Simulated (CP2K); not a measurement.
# NiS (P6_3/mmc) in CP2K: relaxation of cell and atoms with LDA

Aim: the relaxation of cell and atoms of NiS with LDA.

All numbers are computed with CP2K 2026.2; they aren't measurements. Logs are shortened: lines on timing, memory, paths and dates and some standing lists are left out, and cuts for length are marked.

### Step 1. Starting point

Symmetry: P6_3/mmc, No. 194, hexagonal system. Conventional cell: a = 3.425 Å, b = 3.425 Å, c = 5.340 Å, α = 90.00°, β = 90.00°, γ = 120.00°. Ni (site symmetry -3m) is surrounded by 6 S at 2.39 Å and 2 Ni at 2.67 Å. S (site symmetry -6m2) has 6 Ni at 2.39 Å as nearest neighbours.

### Step 2. Relaxation of cell and atoms, LDA, collinear spin, ferromagnetic start, target pressure 5 GPa, at which the enthalpy is minimised

Input file nis_vcrelax.inp:

```
&GLOBAL
  PROJECT nis_vcrelax
  RUN_TYPE CELL_OPT
  PRINT_LEVEL LOW
&END GLOBAL
&FORCE_EVAL
  METHOD QS
  STRESS_TENSOR ANALYTICAL
  &DFT
    BASIS_SET_FILE_NAME BASIS_MOLOPT_UZH
    POTENTIAL_FILE_NAME GTH_POTENTIALS
    UKS T
    MULTIPLICITY 3
    &MGRID
      CUTOFF 650
      REL_CUTOFF 60
      NGRIDS 4
    &END MGRID
    &QS
      METHOD GPW
      EPS_DEFAULT 1.0E-9
      EXTRAPOLATION USE_PREV_P
    &END QS
    &KPOINTS
      SCHEME MONKHORST-PACK 7 7 4
      GAMMA_CENTERED T
    &END KPOINTS
    &SCF
      SCF_GUESS ATOMIC
      EPS_SCF 1.0E-6
      MAX_SCF 150
      ADDED_MOS 20 22
      CHOLESKY OFF
      EPS_EIGVAL 1.0E-7
      &DIAGONALIZATION ON
        ALGORITHM STANDARD
      &END DIAGONALIZATION
      &MIXING ON
        METHOD BROYDEN_MIXING
        ALPHA 0.2
        BETA 1.5
        NBUFFER 10
      &END MIXING
      &SMEAR ON
        METHOD FERMI_DIRAC
        ELECTRONIC_TEMPERATURE [K] 116.045
      &END SMEAR
    &END SCF
    &XC
      &XC_FUNCTIONAL
        &LDA_X
        &END LDA_X
        &LDA_C_PW
        &END LDA_C_PW
      &END XC_FUNCTIONAL
    &END XC
    &PRINT
      &KPOINTS ON
      &END KPOINTS
      &MULLIKEN ON
        &EACH
          CELL_OPT 0
        &END EACH
        ADD_LAST NUMERIC
      &END MULLIKEN
      &MO ON
        ENERGIES T
        OCCUPATION_NUMBERS T
        &EACH
          QS_SCF 0
          CELL_OPT 0
        &END EACH
        ADD_LAST NUMERIC
      &END MO
      &LOWDIN ON
        &EACH
          CELL_OPT 0
        &END EACH
        ADD_LAST NUMERIC
      &END LOWDIN
      &HIRSHFELD ON
        SHAPE_FUNCTION DENSITY
        &EACH
          CELL_OPT 0
        &END EACH
        ADD_LAST NUMERIC
      &END HIRSHFELD
    &END PRINT
  &END DFT
  &SUBSYS
    &CELL
      ABC 3.4250000000 3.4250000000 5.3400000000
      ALPHA_BETA_GAMMA 90.0000000000 90.0000000000 119.9999999997
      PERIODIC XYZ
    &END CELL
    &COORD
      Ni  0.0000000000 0.0000000000 2.6700000000
      Ni  0.0000000000 0.0000000000 0.0000000000
      S   1.7125000002 0.9887123359 4.0050000000
      S   -0.0000000002 1.9774246721 1.3350000000
    &END COORD
    &KIND Ni
      BASIS_SET TZVP-MOLOPT-PBE-GTH-q18
      POTENTIAL GTH-PADE-q18
      MAGNETIZATION 1.0
    &END KIND
    &KIND S
      BASIS_SET TZVP-MOLOPT-PBE-GTH-q6
      POTENTIAL GTH-PADE-q6
    &END KIND
    &PRINT
      &ATOMIC_COORDINATES ON
      &END ATOMIC_COORDINATES
      &CELL ON
      &END CELL
    &END PRINT
  &END SUBSYS
  &PRINT
    &FORCES ON
    &END FORCES
    &STRESS_TENSOR ON
    &END STRESS_TENSOR
  &END PRINT
&END FORCE_EVAL
&MOTION
  &CELL_OPT
    OPTIMIZER LBFGS
    MAX_ITER 40
    MAX_FORCE [eV*angstrom^-1] 0.02
    RMS_FORCE [eV*angstrom^-1] 0.02
    MAX_DR 1.0E-2
    RMS_DR 1.0E-2
    EXTERNAL_PRESSURE [bar] 50000.0
    PRESSURE_TOLERANCE [bar] 200
  &END CELL_OPT
  &PRINT
    &TRAJECTORY ON
    &END TRAJECTORY
    &CELL ON
    &END CELL
    &FORCES ON
    &END FORCES
    &STRESS ON
    &END STRESS
    &RESTART OFF
    &END RESTART
    &RESTART_HISTORY OFF
    &END RESTART_HISTORY
  &END PRINT
&END MOTION
```

Potentials or basis: GTH_POTENTIALS Ni GTH-PADE-q18, S GTH-PADE-q6; TZVP-MOLOPT-PBE-GTH basis.

Launch:

```console
$ OMP_NUM_THREADS=2 cp2k.psmp -i nis_vcrelax.inp -o nis_vcrelax.out
```

nis_vcrelax.out:

```text

 CP2K| version string:                                       CP2K version 2026.2
 CP2K| Input file name                                           nis_vcrelax.inp

 GLOBAL| Force Environment number                                              1
 GLOBAL| Basis set file name                                    BASIS_MOLOPT_UZH
 GLOBAL| Potential file name                                      GTH_POTENTIALS
 GLOBAL| MM Potential file name                                     MM_POTENTIAL
 GLOBAL| Coordinate file name                                      __STD_INPUT__
 GLOBAL| Method name                                                        CP2K
 GLOBAL| Project name                                                nis_vcrelax
 GLOBAL| Run type                                                       CELL_OPT
 GLOBAL| FFT library                                                       FFTW3
 GLOBAL| Diagonalization library                                       ScaLAPACK
 GLOBAL| Cholesky decomposition library                                ScaLAPACK
 GLOBAL| DGEMM library                                                      BLAS
 GLOBAL| Direct generalized diagonalization requested                          F
 GLOBAL| Matrix multiplication library                                 ScaLAPACK
 GLOBAL| Global print level                                                  LOW
 GLOBAL| Total number of message passing processes                             1
 GLOBAL| Number of threads for this process                                    2
 GLOBAL| CPU model name                                                  UNKNOWN

 CELL| Volume [angstrom^3]:                                            54.249163
 CELL| Vector a [angstrom]:       3.425     0.000     0.000   |a| =     3.425000
 CELL| Vector b [angstrom]:      -1.712     2.966     0.000   |b| =     3.425000
 CELL| Vector c [angstrom]:       0.000     0.000     5.340   |c| =     5.340000
 CELL| Angle (b,c), alpha [degree]:                                    90.000000
 CELL| Angle (a,c), beta  [degree]:                                    90.000000
 CELL| Angle (a,b), gamma [degree]:                                   120.000000
 CELL| Numerically orthorhombic:                                              NO
 CELL| Periodicity                                                           XYZ

 CELL_REF| Volume [angstrom^3]:                                        54.249163
 CELL_REF| Vector a [angstrom     3.425     0.000     0.000   |a| =     3.425000
 CELL_REF| Vector b [angstrom    -1.712     2.966     0.000   |b| =     3.425000
 CELL_REF| Vector c [angstrom     0.000     0.000     5.340   |c| =     5.340000
 CELL_REF| Angle (b,c), alpha [degree]:                                90.000000
 CELL_REF| Angle (a,c), beta  [degree]:                                90.000000
 CELL_REF| Angle (a,b), gamma [degree]:                               120.000000
 CELL_REF| Numerically orthorhombic:                                          NO
 CELL_REF| Periodicity                                                       XYZ
[... 10 lines left out ...]

  Total number of            - Atomic kinds:                                   2
                             - Atoms:                                          4
                             - Shell sets:                                     4
                             - Shells:                                        36
                             - Primitive Cartesian functions:                 20
                             - Cartesian basis functions:                    118
                             - Spherical basis functions:                    104

  Maximum angular momentum of- Orbital basis functions:                        3
                             - Local part of the GTH pseudopotential:          2
                             - Non-local part of the GTH pseudopotential:      3

 MODULE QUICKSTEP: ATOMIC COORDINATES IN ANGSTROM

   Atom Kind Element         X             Y             Z       Z(eff)     Mass
      1    1 Ni   28      0.000000      0.000000      2.670000  18.0000  58.6934
      2    1 Ni   28      0.000000      0.000000      0.000000  18.0000  58.6934
      3    2 S    16      1.712500      0.988712      4.005000   6.0000  32.0650
      4    2 S    16     -0.000000      1.977425      1.335000   6.0000  32.0650

 SCF PARAMETERS         Density guess:                                    ATOMIC
                        --------------------------------------------------------
                        max_scf:                                             150
                        max_scf_history:                                       0
                        max_diis:                                              4
[... 5 lines left out ...]
                        --------------------------------------------------------
                        level_shift [a.u.]:                             0.000000
                        added MOs                                        20   22
                        --------------------------------------------------------
[... 206 lines left out ...]
 OPT|
 OPT| RMS gradient                                                  0.0000190227
 OPT| Convergence limit for RMS gradient                            0.0003889381
 OPT| RMS gradient is converged                                              YES
 OPT|
 OPT| Pressure deviation [bar]                                    -61.5213245864
 OPT| Pressure tolerance [bar]                                    200.0000000000
 OPT| Pressure is converged                                                  YES
 OPT| **************************************************************************

 *******************************************************************************
 ***                    GEOMETRY OPTIMIZATION COMPLETED                      ***
 *******************************************************************************

 write_final_structure: Optimization converged, writing XYZ file gladly:
  nis_vcrelax-FINAL-1_8.xyz

 write_final_structure: Optimization converged, writing CIF file gladly:
  nis_vcrelax-FINAL-1_8.cif

 write_final_structure: Done!

                    Reevaluating energy at the minimum

 CELL| Volume [angstrom^3]:                                            46.784191
 CELL| Vector a [angstrom]:       3.321     0.000     0.000   |a| =     3.320650
 CELL| Vector b [angstrom]:      -1.664     2.873     0.000   |b| =     3.319952
 CELL| Vector c [angstrom]:      -0.000     0.000     4.905   |c| =     4.904544
 CELL| Angle (b,c), alpha [degree]:                                    89.999815
 CELL| Angle (a,c), beta  [degree]:                                    90.000039
 CELL| Angle (a,b), gamma [degree]:                                   120.087795
 CELL| Numerically orthorhombic:                                              NO
 CELL| Periodicity                                                           XYZ

 Extrapolation method: previous_p

 Spin 1

 Number of electrons:                                                         25
 Number of occupied orbitals:                                                 25
 Number of molecular orbitals:                                                45

 Spin 2

 Number of electrons:                                                         23
 Number of occupied orbitals:                                                 23
 Number of molecular orbitals:                                                45

 Number of orbital functions:                                                104
 Number of independent orbital functions:                                    104

 SCF WAVEFUNCTION OPTIMIZATION

  Step     Update method      Time    Convergence         Total energy    Change
  ------------------------------------------------------------------------------
     1 Broy./Diag. 0.20E+00    6.6     0.00000508      -359.0472755496 -3.59E+02
     2 Broy./Diag. 0.20E+00    8.0     0.00000093      -359.0472886989 -1.31E-05

  *** SCF run converged in     2 steps ***

  Electronic density on regular grids:        -47.9999994173        0.0000005827
  Core density on regular grids:               47.9999999804       -0.0000000196
  Total charge density on r-space grids:        0.0000005631
  Total charge density g-space grids:           0.0000005631

  Overlap energy of the core charge distribution:               0.00000000000113
  Self energy of the core charge distribution:               -570.63746450258793
  Core Hamiltonian energy:                                    157.76697181578552
  Hartree energy:                                              91.85783972661488
  Exchange-correlation energy:                                -38.03456830748177
  Electronic entropic energy:                                  -0.00006743139193
  Fermi energy:                                                 0.44299412381918

  Total energy:                                              -359.04728869886964
  Total energy (extrapolated to T->0):                       -359.04725498317367

 MO| ALPHA EIGENVALUES AND OCCUPATION NUMBERS FOR K POINT 1
 MO|
 MO|  Index      Eigenvalue [a.u.]        Eigenvalue [eV]             Occupation
 MO|      1              -3.289428             -89.509878               1.000000
 MO|      2              -3.289019             -89.498761               1.000000
 MO|      3              -1.856136             -50.508020               1.000000
 MO|      4              -1.852423             -50.407002               1.000000
 MO|      5              -1.852026             -50.396189               1.000000
 MO|      6              -1.851325             -50.377109               1.000000
[... 706 lines left out ...]
 MO|     44               1.365202              37.149033               0.000000
 MO|     45               1.370361              37.289427               0.000000
 MO| Sum:                                                              24.000000
 MO| E(Fermi):            0.442994 a.u.         12.054483 eV
 MO| Band gap:            0.023989 a.u.          0.652769 eV

 [... the levels of further k-points ...]

  Integrated spin density:                                          0.0000000000
  Integrated absolute spin density:                                 0.0000000000

 !-----------------------------------------------------------------------------!
                     Mulliken Population Analysis

 #  Atom  Element  Kind  Atomic population (alpha,beta) Net charge  Spin moment
       1     Ni       1         9.234988     9.234988    -0.469975     0.000000
       2     Ni       1         9.235062     9.235062    -0.470125     0.000000
       3     S        2         2.764943     2.764943     0.470115     0.000000
       4     S        2         2.765007     2.765007     0.469985     0.000000
 # Total charge and spin       24.000000    24.000000     0.000000     0.000000

 !-----------------------------------------------------------------------------!

 !-----------------------------------------------------------------------------!
                           Hirshfeld Charges

  #Atom  Element  Kind  Ref Charge     Population       Spin moment  Net charge
      1       Ni     1      18.000    9.049   9.049            0.000     -0.097
      2       Ni     1      18.000    9.049   9.049            0.000     -0.097
      3       S      2       6.000    2.951   2.951            0.000      0.097
      4       S      2       6.000    2.951   2.951            0.000      0.097

  Total Charge                                                            0.000
 !-----------------------------------------------------------------------------!

 LOWDIN POPULATION ANALYSIS

 #  Atom  Element  Kind  Atomic population (alpha,beta) Net charge  Spin moment
       1     Ni       1         9.928671     9.928671    -1.857342     0.000000
       2     Ni       1         9.928671     9.928671    -1.857341     0.000000
       3     S        2         2.071315     2.071315     1.857369     0.000000
       4     S        2         2.071343     2.071343     1.857314     0.000000
 # Total charge and spin       24.000000    24.000000     0.000000     0.000000

 ENERGY| Total FORCE_EVAL ( QS ) energy [hartree]           -359.047288698869636
```

It took 43 min on 2 threads of Arm Neoverse V1, shared host; peak memory 0.94 GiB.

What came out:

```yaml
Free_energy: -9770.1736 eV
Relaxed_volume: 11.70 Å³/atom
Relaxed_cell: a = 3.321 Å, b = 3.320 Å, c = 4.905 Å, α = 90.00°, β = 90.00°, γ = 120.09°
Space_group_after_relaxing_to_0.05_Å: P6_3/mmc (No. 194)
Pressure_after_relaxing: 5.0 GPa
Net_moment: 0.00 μB per cell
Absolute_moment: 0.00 μB per cell
Mulliken_charges: Ni -0.47; S +0.47 e
Hirshfeld_charges: Ni -0.10; S +0.10 e
```

Step by step:
| step | energy change (eV) | largest force (eV/Å) | volume (Å³) |
| --- | --- | --- | --- |
| 1 | 0.0000 | 0.0771 | 48.63 |
| 2 | -0.0092 | 0.0744 | 48.02 |
| 3 | -0.0156 | 0.0515 | 47.57 |
| 4 | -0.0169 | 0.0672 | 46.30 |
| 5 | -0.0297 | 0.0590 | 46.25 |
| 6 | -0.0680 | 0.0398 | 46.76 |
| 7 | -0.0686 | 0.0210 | 46.77 |
| 8 | -0.0690 | 0.0015 | 46.78 |
| 9 | -0.0694 | 0.0015 | 46.78 |

Final structure:
```
Ni S
1.0
     3.32065    0.00000    0.00000
    -1.66438    2.87262    0.00000
     0.00000    0.00002    4.90454
Ni S
2 2
Direct
  0.00000 0.00000 0.50002
  0.00000 0.00000 0.99998
  0.66680 0.33315 0.75000
  0.33320 0.66685 0.25000
```

Caveat: Mulliken charges move with the basis; the printed path begins after the first move; the basis of atomic orbitals isn't converged, which shifts pressures, moduli and gaps. Zero-point motion and thermal expansion aren't in these numbers.
